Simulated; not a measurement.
An 18-atom cell of Bi2WO6 from a materials database, 18 atoms and 160 valence electrons in a cell of about 251 Å³, was run 8 times, each time on 1 × NVIDIA H100 80GB HBM3 with 2 threads of AMD EPYC 7R13 Processor (Zen 3), with other jobs on the host. The times are single readings and vary with the host's load.

```
                   run  k mesh  irreducible k  cutoff (eV)  plane waves  bands  SCF iterations  wall time  peak host memory (GiB)
       relaxation, PBE   4×4×4             21          420         5147     98             139       52 s                     1.4
    relaxation, r2SCAN   4×4×4             21          500         6357     98              84       56 s                     1.9
            bands, PBE   6×6×6             52          420         4917     88               9          ?                       ?
  single point, r2SCAN   6×6×6             52          500         6357     88               9          ?                       ?
   single point, HSE06   4×4×4             21          420         4917     88              23    4.3 min                     6.6
 single point, PBE+SOC   6×6×6             52          420         4917    176              11          ?                       ?
field response, r2SCAN   4×4×4             36          500         6357     98              16    3.3 min                     7.5
    single point, PBE0   4×4×4             21          420         4917     88              22          ?                       ?
```

(1) What time and memory did the runs marked ? need?

Answers

(1)

| run | wall time | peak host memory (GiB) |
| --- | --- | --- |
| single point, PBE+SOC | 16 s | 1.8 |
| bands, PBE | 17 s | 1.8 |
| single point, r2SCAN | 14 s | 1.9 |
| single point, PBE0 | 5.3 min | 6.6 |

Only the levels marked +SOC include spin-orbit coupling.
